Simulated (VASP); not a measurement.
# ZrN (P-3m1) in VASP: further runs, part 2 of 2

VASP 6.6.1.

**3. Single point, LDA**

File INCAR:

```
SYSTEM = N
PREC     = Accurate       ! precision mode
ENCUT    = 520            ! plane-wave cutoff, eV
EDIFF    = 1E-6           ! SCF threshold, eV
ISMEAR   = -1             ! smearing method
SIGMA    = 0.1            ! smearing width, eV
LREAL    = .FALSE.        ! projectors in reciprocal space
LASPH    = .TRUE.         ! aspherical terms in the spheres
NELM     = 100            ! most SCF steps
ALGO     = Normal         ! electronic algorithm
ISIF     = 2              ! what is computed and relaxed
LWAVE    = .FALSE.        ! write WAVECAR
LCHARG   = .TRUE.         ! write CHGCAR
GGA      = CA             ! functional
LELF     = .TRUE.         ! ELF
LVHAR    = .TRUE.       
NBANDS   = 12             ! bands
```

File KPOINTS:

```
Automatic mesh
0
G
  8 8 4
  0 0 0
```

File POSCAR:

```
N
1.0
    3.2090220000      0.0000000000      0.0000000000
   -1.6045110000      2.7790940000      0.0000000000
    0.0000000000      0.0000000000      5.5169190000
N
2
Direct
    0.0000000000      0.0000000000      0.0000000000
    0.0000000000      0.0000000000      0.5000000000
```

Potentials or basis: VASP PAW LDA potentials, release 64 (N).

Launch:

```bash
> cat potpaw_LDA.64/N/POTCAR > POTCAR
> mpirun -np 1 vasp_std > vasp.out
```

OUTCAR:

```text
SYSTEM = N
   PREC = Accurate
   ENCUT = 520
   EDIFF = 1E-6
   ISMEAR = -1
   LREAL = .FALSE.
   LASPH = .TRUE.
   NELM = 100
   ISIF = 2
   GGA = CA

 ion  position               nearest neighbor table
   1  0.000  0.000  0.000-
   2  0.000  0.000  0.500-

  LATTYP: Found a hexagonal cell.
 ALAT       =     3.2090220000
 C/A-ratio  =     1.7191901458

  Lattice vectors:

 A1 = (   3.2090220000,   0.0000000000,   0.0000000000)
 A2 = (  -1.6045110000,   2.7790940000,   0.0000000000)
 A3 = (   0.0000000000,   0.0000000000,   5.5169190000)

Analysis of symmetry for initial positions (statically):
=====================================================================
 Subroutine PRICEL returns following result:

  LATTYP: Found a hexagonal cell.
 ALAT       =     3.2090220000
 C/A-ratio  =     0.8595950729

  Lattice vectors:

 A1 = (   3.2090220000,   0.0000000000,   0.0000000000)
 A2 = (  -1.6045110000,   2.7790940000,   0.0000000000)
 A3 = (   0.0000000000,   0.0000000000,   2.7584595000)

   2 primitive cells build up your supercell.

 Routine SETGRP: Setting up the symmetry group for a
 hexagonal supercell.

 Subroutine GETGRP returns: Found 24 space group operations
 (whereof 24 operations were pure point group operations)
 out of a pool of 24 trial point group operations.

The static configuration has the point symmetry D_6h.

Analysis of symmetry for dynamics (positions and initial velocities):
=====================================================================
 Subroutine PRICEL returns following result:

  LATTYP: Found a hexagonal cell.
 ALAT       =     3.2090220000
 C/A-ratio  =     0.8595950729

  Lattice vectors:

 A1 = (   3.2090220000,   0.0000000000,   0.0000000000)
 A2 = (  -1.6045110000,   2.7790940000,   0.0000000000)
 A3 = (   0.0000000000,   0.0000000000,   2.7584595000)

   2 primitive cells build up your supercell.

 Routine SETGRP: Setting up the symmetry group for a
 hexagonal supercell.

 Subroutine GETGRP returns: Found 24 space group operations
 (whereof 24 operations were pure point group operations)
 out of a pool of 24 trial point group operations.

The dynamic configuration has the point symmetry D_6h.

 Subroutine INISYM returns: Found 24 space group operations
 (whereof 24 operations are pure point group operations),
 and found     2 'primitive' translations

----------------------------------------------------------------------------------------

                                     Primitive cell

  volume of cell :      24.6004

  direct lattice vectors                    reciprocal lattice vectors
     3.209022000  0.000000000  0.000000000     0.311621422  0.179914749  0.000000000
    -1.604511000  2.779094000  0.000000000     0.000000000  0.359829498  0.000000000
     0.000000000  0.000000000  2.758459500     0.000000000  0.000000000  0.362521183

  length of vectors
     3.209022000  3.209021504  2.758459500     0.359829443  0.359829498  0.362521183

  position of ions in fractional coordinates (direct lattice)
     0.000000000  0.000000000  0.000000000

  ion indices of the primitive-cell ions
   primitive index   ion index
                 1           1
[... 34 lines left out ...]
  0.125000  0.125000  0.000000      6.000000
[... 16 lines left out ...]
  0.250000 -0.000000  0.500000      6.000000
  0.375000 -0.000000  0.500000      6.000000
 [... further k-points ...]
   k-points           NKPTS =     30   k-points in BZ     NKDIM =     30   number of bands    NBANDS=     12
   number of dos      NEDOS =    301   number of ions     NIONS =      2
   total plane-waves  NPLWV =  24192
   dimension x,y,z NGX =    24 NGY =   24 NGZ =   42
   dimension x,y,z NGXF=    48 NGYF=   48 NGZF=   84
   ions per type =               2
   NGX,Y,Z   is equivalent  to a cutoff of  12.43, 12.43, 12.66 a.u.
   NGXF,Y,Z  is equivalent  to a cutoff of  24.87, 24.87, 25.31 a.u.
 SYSTEM =  N
   PREC   = accura    normal or accurate (medium, high low for compatibility)
   ISTART =      0    job   : 0-new  1-cont  2-samecut
   ICHARG =      2    charge: 1-file 2-atom 10-const
   ISPIN  =      1    spin polarized calculation?
   LNONCOLLINEAR =      F non collinear calculations
   LSORBIT =      F    spin-orbit coupling
   LASPH  =      T    aspherical Exc in radial PAW
   ENCUT  =  520.0 eV  38.22 Ry    6.18 a.u.   5.97  5.97 10.26*2*pi/ulx,y,z
   NELM   =    100;   NELMIN=  2; NELMDL= -5     # of ELM steps
   EDIFF  = 0.1E-05   stopping-criterion for ELM
   LREAL  =      F    real-space projection
   EDIFFG = 0.1E-04   stopping-criterion for IOM
   NSW    =      0    number of steps for IOM
   IBRION =     -1    ionic relax: 0-MD 1-quasi-New 2-CG
   NFREE  =      0    steps in history (QN), initial steepest desc. (CG)
   ISIF   =      2    stress and relaxation
   ISYM   =      2    0-nonsym 1-usesym 2-fastsym
   POTIM  = 0.5000    time-step for ionic-motion
   TEBEG  =    0.0;   TEEND  =   0.0 temperature during run
   PSTRESS=    0.0 pullay stress
   NELECT =      10.0000    total number of electrons
   NUPDOWN=      -1.0000    fix difference up-down
   EMIN   =  10.00;   EMAX   =-10.00  energy-range for DOS
   EFERMI =   0.00;   METHOD = LEGACY
   ISMEAR =    -1;   SIGMA  =   0.10  broadening in eV -4-tet -1-fermi 0-gaus
   EFERMI_NEDOS =   21; number of points for ismear=-14 and -15
   IALGO  =     38    algorithm
   IMIX   =      4    mixing-type and parameters
     AMIX     =   0.40;   BMIX     =  1.00
     AMIX_MAG =   1.60;   BMIX_MAG =  1.00
  volume/ion in A,a.u.               =      24.60       166.01
  Fermi-wavevector in a.u.,A,eV,Ry     =   0.962537  1.818931 12.605485  0.926477
  Thomas-Fermi vector in A             =   2.092004
   LORBIT       =      0    0 simple, 1 ext, 2 COOP (PROOUT), +10 PAW based schemes
   GGA     = CA    functional components
   LHFCALC =     F    Hartree Fock is set to
   AEXX    =    0.0000 exact exchange contribution
   IVDW    =     0    specifies the selected vdW correction
   LEPSILON=     F    determine dielectric tensor
   LRPA    =     F    only Hartree local field effects (RPA)
 non-spin polarized calculation
  energy-cutoff  :      520.00
  volume of cell :       49.20
 maximum number of plane-waves:      1342
 NGX is ok and might be reduce to    24
   NGX = 11   NGY = 11   NGZ = 21

 number of electron      10.0000001 magnetization

 Free energy of the ion-electron system (eV)
  ---------------------------------------------------
  ext. energy  EPLUGINS =         0.00000000
  ---------------------------------------------------
  free energy    TOTEN  =        -4.13330838 eV

  energy without entropy =       -3.96644374  energy(sigma->0) =       -4.04987606

 E-fermi :  -4.2481     XC(G=0):  -7.6090

 val. band max:       -4.2719307247   @ k =   0.2500   0.1250   0.5000
 cond. band min:      -4.2366338909   @ k =   0.3750  -0.0000   0.5000
 fundamental gap:      0.0352968338
 Fermi energy:        -4.2480545225

 k-point     1 :       0.0000    0.0000    0.0000
  band No.  band energies     occupation
      1     -16.4453      2.00000
      2     -15.5202      2.00000
      3      -6.1709      2.00000
      4      -3.6307      0.00416
      5      -3.6307      0.00416
      6      -3.2667      0.00011
      7      -3.2667      0.00011
      8      -2.9431      0.00000
      9       3.7464      0.00000
     10       7.9223      0.00000
     11       8.7317      0.00000
     12      13.8679      0.00000
[... 331 lines left out ...]
 k-point    24 :       0.3750   -0.0000    0.5000
  band No.  band energies     occupation
      1     -15.5296      2.00000
      2     -15.5296      2.00000
      3      -5.1726      1.99981
      4      -5.1726      1.99981
      5      -4.2366      0.94296
      6      -4.2366      0.94296
      7      -3.7796      0.01830
      8      -3.7796      0.01830
      9       7.0569      0.00000
     10       7.0569      0.00000
     11       9.6414      0.00000
     12       9.6414      0.00000

 [... further k-points ...]

------------------------ aborting loop because EDIFF is reached ----------------------------------------

  FORCE on cell =-STRESS in cart. coord.  units (eV):
  Direction    XX          YY          ZZ          XY          YZ          ZX
  --------------------------------------------------------------------------------------
  -------------------------------------------------------------------------------------
  Total       -4.6792759     -4.6792739     -6.4432446      0.0000000      0.0000000      0.0000000
  in kB     -152.3760437   -152.3759808   -209.8179624      0.0000000      0.0000000      0.0000000
  external PRESSURE =    -171.5233290 kB  Pullay stress =       0.0000000 kB

 VOLUME and BASIS-vectors are now :
 -----------------------------------------------------------------------------
  energy-cutoff  :      520.00
  volume of cell :       49.20
      direct lattice vectors                 reciprocal lattice vectors
     3.209022000  0.000000000  0.000000000     0.311621422  0.179914749  0.000000000
    -1.604511000  2.779094000  0.000000000     0.000000000  0.359829498  0.000000000
     0.000000000  0.000000000  5.516919000     0.000000000  0.000000000  0.181260591

 POSITION                                       TOTAL-FORCE (eV/Angst)
 -----------------------------------------------------------------------------------
      0.00000      0.00000      0.00000         0.000000      0.000000     -0.000000
      0.00000      0.00000      2.75846        -0.000000      0.000000      0.000000
 -----------------------------------------------------------------------------------
    total drift:                                0.000000     -0.000000      0.000000

  FREE ENERGIE OF THE ION-ELECTRON SYSTEM (eV)
  ---------------------------------------------------
  free  energy   TOTEN  =        -4.1333083821 eV

  energy  without entropy=       -3.9664437381  energy(sigma->0) =       -4.04987606
```

Run time: 7.3 s. Hardware: 1 thread of AMD EPYC 9R45 (Zen 5), shared host; peak memory 0.11 GiB.

Results:

```
Free energy            : -4.1333 eV
Pressure               : -17.2 GPa
Band gap on the k mesh : none (metal or under the smearing width)
```

Caveat: so large a pressure means that the cell lies far from this level's equilibrium, or that cutoff or potentials fall short.
